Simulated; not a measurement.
Here is a calculation.

The input input.yaml:

```yaml
crystal:
  lattice:
    - [2.514, -5.9645, 0.0]
    - [2.514, 5.9645, 0.0]
    - [0.0, 0.0, 4.131]
  atoms:
    - { symbol: Ba, position: [0.14, 0.86, 0.25] }
    - { symbol: Ba, position: [0.86, 0.14, 0.75] }
    - { symbol: Si, position: [0.438, 0.562, 0.25] }
    - { symbol: Si, position: [0.562, 0.438, 0.75] }
hamiltonian:
  xc: pbe
  pseudopotentials: { kind: paw }
kpoints:
  mp_grid: { grid: [6, 6, 7] }
scf:
  occupations: { method: fermi_dirac, width: 0.05 }
output:
  forces: true
  stress: true
  eigenvalues: true
  write_density: true
  write_potential: true
  elf: true
  volumetric_format: npy
```

Potentials or basis: built-in PAW.

Launch:

```console
$ dft run input.yaml --threads 2 --pin off --max-ram 5120MiB --backend cpu --events-out ev --progress --plain --runs-dir out
```

Q: What does it give for the pressure?

A: 0.5 GPa.

Q: What does it give for the largest force?

A: 0.441 eV/Å.

Stress tensor (GPa, compression positive):
```
0.74 0.00 0.00
0.00 0.41 0.00
0.00 0.00 0.39
```

The run has no spin-orbit coupling, so splittings on Ba are missing.

Timing: the PBE single point behind this (4 atoms in its input) took 4.6 s (wall time) on 2 threads of Arm Neoverse V2, with a peak memory of 0.43 GiB. The host was shared, and the program was a development build.
